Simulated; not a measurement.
# TiC: response to a stretch of c alone

Aim: apply a stretch of c alone to TiC from -6 to +6 %, where the rest of the cell is held and the atoms relax, and follow energy, stress and any gap.

Program: an electronic-structure code. Level of theory: DFT r2SCAN, scalar-relativistic, plane waves, PAW. These are calculated values, not measurements.

## (1) Starting point

Symmetry: Fm-3m, No. 225, cubic system. Conventional cell: a = 4.331 Å, b = 4.331 Å, c = 4.331 Å, α = 90.00°, β = 90.00°, γ = 90.00°. Ti (site symmetry m-3m) has 6 C at 2.17 Å as nearest neighbours. C (site symmetry m-3m) has 6 Ti at 2.17 Å as nearest neighbours.

Coordinates:

```cif
data_structure
_symmetry_space_group_name_H-M 'Fm-3m'
_symmetry_Int_Tables_number 225
_cell_length_a 4.3314
_cell_length_b 4.3314
_cell_length_c 4.3314
_cell_angle_alpha 90.000
_cell_angle_beta 90.000
_cell_angle_gamma 90.000
_cell_volume 81.26
loop_
_atom_site_label
_atom_site_type_symbol
_atom_site_symmetry_multiplicity
_atom_site_Wyckoff_symbol
_atom_site_fract_x
_atom_site_fract_y
_atom_site_fract_z
_atom_site_occupancy
Ti1 Ti 4 a 0.00000 0.00000 0.00000 1
C1 C 4 b 0.50000 0.00000 0.00000 1
```

The structure comes from the Materials Project (structure only).

(A quick probe on a coarse mesh, which set the mesh and smearing, is not shown.)

## (3) The relaxation

File input.yaml:

```yaml
crystal:
  lattice:
    - [0.0, 2.1657188437, 2.1657188437]
    - [2.1657188437, 0.0, 2.1657188437]
    - [2.1657188437, 2.1657188437, 0.0]
  atoms:
    - { symbol: Ti, position: [0.0, 0.0, 0.0] }
    - { symbol: C, position: [0.5, 0.5, 0.5] }
basis:
  ecutwfc: 500
kpoints:
  mp_grid: { grid: [16, 16, 16] }
hamiltonian:
  xc: r2scan
scf:
  occupations: { method: gaussian, width: 0.1 }
output:
  forces: true
  stress: true
  eigenvalues: true
  write_density: true
  write_potential: true
  elf: true
  volumetric_format: npy
relax:
  adjacent_minimum: "off"
  f_tol: 0.005
  max_steps: 80
  cell: { stress_tol: 0.05 }
```

Started as:

```bash
dft run input.yaml --threads 1 --pin off --max-ram 2560MiB --backend cpu --events-out ev --progress --plain --runs-dir out
```

The session goes on with these runs: reference cell for the strains; strain -2.0 %; strain +2.0 %; At -4.0 %; At +4.0 %; strain -6.0 %; the cell strained by +6.0 %.

**Question.** What will these runs give? Wanted: relaxed cell; volume; formation energy; (1/V) d²E/dε² at zero strain, cubic fit.

The runs gave:

| quantity | value |
| --- | --- |
| relaxed cell (conventional) | a = 4.328 Å, b = 4.328 Å, c = 4.328 Å, α = 90.00°, β = 90.00°, γ = 90.00° |
| space group (0.01 Å) | Fm-3m (No. 225) |
| volume | 10.13 Å³/atom |
| formation energy (elements from runs with the same settings, not shown) | -0.99 eV/atom |
| largest energy cost | 75.0 meV/atom at -6.0 % |
| (1/V) d²E/dε² at zero strain, cubic fit | 542 GPa |

Relaxation left the volume within 0.5 % of the start. Measured lattice constant a of TiC: 4.325 Å (ceramic; “Reflectance spectral studies of spark plasma sintered tungsten carbide pellet”, 2024, arxiv:2411.15754). This calculation gives 4.328 Å (+0.1 %). That is the cell relaxed with r2SCAN, without thermal expansion or zero-point motion. The curvature of the energy, 542 GPa, is the elastic constant along c at held a and b. Compression by 6 % costs 75.0 meV/atom and stretching 48.1.

**Sources of the measured values.**

From “Reflectance spectral studies of spark plasma sintered tungsten carbide pellet”, 2024, arxiv:2411.15754, for a ceramic of TiC: lattice constant a 4.325 Å.

Wall-clock times: r2SCAN cell relaxation (2 atoms), 26 s; r2SCAN single point (8 runs, 2 to 4 atoms), 2.4 to 63 s each. They ran on one thread of AMD EPYC 7R43 (Zen 3) or Arm Neoverse V1. The times give a sense of scale, and aren't a controlled comparison. The hosts were shared with other jobs. The program was a development build.
